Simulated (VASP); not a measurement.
Runs of VASP 6.6.1 on HgS. It takes space group F-43m (No. 216, cubic). The conventional cell has a = 5.852 Å, b = 5.852 Å, c = 5.852 Å, α = 90.00°, β = 90.00°, γ = 90.00°. Around Hg (site symmetry -43m) lie 4 S at 2.53 Å. S (site symmetry -43m) has 4 Hg at 2.53 Å as nearest neighbours. Measurements of this composition are mostly on another form, of space group No. 152.

```tsv
task	level	potentials or basis	spin	cell	k mesh	cutoff (eV)	gap on the mesh (eV)	pressure (GPa)	relaxed volume (Å³/atom)
relaxation of cell and atoms	LDA	VASP PAW LDA potentials, release 64 (Hg, S)	off	relaxed	8 × 8 × 8	600	none	0.0	24.77
relaxation of cell and atoms	PW91	VASP PAW PBE potentials, release 64 (Hg, S)	off	relaxed	8 × 8 × 8	600	none	0.0	27.05
relaxation of cell and atoms	PBE	VASP PAW PBE potentials, release 64 (Hg, S)	off	relaxed	8 × 8 × 8	600	none	0.0	(b)
band structure	PBE	VASP PAW PBE potentials, release 64 (Hg, S)	SOC, no magnetisation	as given	6 × 6 × 6	520	-	(a)	-
relaxation of cell and atoms	AM05	VASP PAW PBE potentials, release 64 (Hg, S)	off	relaxed	8 × 8 × 8	600	none	0.0	25.77
relaxation of cell and atoms	PBEsol	VASP PAW PBE potentials, release 64 (Hg, S)	off	relaxed	8 × 8 × 8	600	none	0.0	25.53
```

Alike in all rows: smearing fermi-dirac 0.05 eV.

**Question.** Estimate the missing entries.

**Answer.** (a) 4.1; (b) 27.00.

Caveats: the PAW data sets were made with another functional, which shifts forces and pressure a little (some runs).

A k mesh can miss the band edges, and rows without SOC leave out spin-orbit coupling on Hg.

A gap of «none» marks a metal or a gap under the smearing width.

Wall times with 2 atoms in the input: LDA cell relaxation, 37 s; PW91 cell relaxation, 38 s; AM05 cell relaxation, 49 s; PBE cell relaxation, 53 s; PBEsol cell relaxation, 62 s; PBE band structure with spin-orbit coupling, 4.9 min. They ran on one MPI rank of Intel Xeon Platinum 8259CL (Skylake/Cascade Lake) or Intel Xeon Platinum 8488C (Sapphire Rapids). Launch command of the longest: `mpirun -np 1 vasp_ncl > vasp.out`. This isn't a like-for-like benchmark. The hosts were shared with other jobs.
